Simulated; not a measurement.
## TiSi (Cmmm), stationary points along a deformation path

These are results of DFT PBE, scalar-relativistic, plane waves, PAW, not measurements. Settings: plane waves to 420 eV, k-mesh 18×24×24 (Γ-centred), Gaussian smearing 0.15 eV. No spin polarisation. Energies are free energies at this smearing, counted from the undisturbed cell; pressure is positive in compression.

Zero of the scan (relaxed at this level; it needn't be the usual structure):

```xyz
2
Lattice="3.8184 0.0000 0.0000 0.0000 1.8193 2.1026 0.0000 -1.8193 2.1026" Properties=species:S:1:pos:R:3 pbc="T T T"
Ti    0.0000    0.0000    0.2134
Si    1.9092    0.0000    2.3160
```

At fixed volume and fractional coordinates, lengths along (0.000, 0.000, 1.000) are scaled against those across it; ρ is that ratio over its starting value. V = 14.606 Å³/atom. Δσ is the stress along the axis less the mean stress across it (compression positive).

```
    ρ  ΔE (meV/atom)  Δσ (GPa) space group
0.800           51.1      5.29         Cmmm
0.850           34.3      4.21         Cmmm
0.920           13.3      4.25         Cmmm
0.960            3.8      2.81         Cmmm
1.000            0.0      0.05         Cmmm
1.050            6.0     -4.15         Cmmm
1.100           24.1     -8.71         Cmmm
1.200           96.8    -19.47         Cmmm
1.300          222.2    -32.51         Cmmm
```

Task: How does the stress give the slope of the energy, and where is the energy stationary?

Result: Along the path d ln(length) is 2/3 d ln ρ on the axis and −1/3 d ln ρ across it, so dE/d ln ρ = −(2/3) V Δσ: the energy falls with ρ where Δσ is positive. Δσ vanishes or changes sign between ρ = 1.000 and 1.050, a minimum (near 1.00 by linear interpolation). Pairs of stationary points between two samples would go unseen, and could change a minimum read from distant neighbours into a maximum.

Task: Integrate that slope from ρ = 1 to 1.200 by the trapezoid rule.

Result: With V/N in Å³ and 1 eV/Å³ = 160.2 GPa the slopes at ρ = 1.000, 1.050, 1.100, 1.200 are -3, 252, 529, 1183 meV/atom per unit of ln ρ. The steps add 6.1 + 18.2 + 74.5 = 98.7 meV/atom, against 96.8 from the energies; the trapezoid rule misses the curvature of the slope within each step.

In a metal these slopes depend on the k mesh and the smearing.

Cost: 9 runs of about 4.8 core-minutes in all, on Arm Neoverse V2 (shared hosts).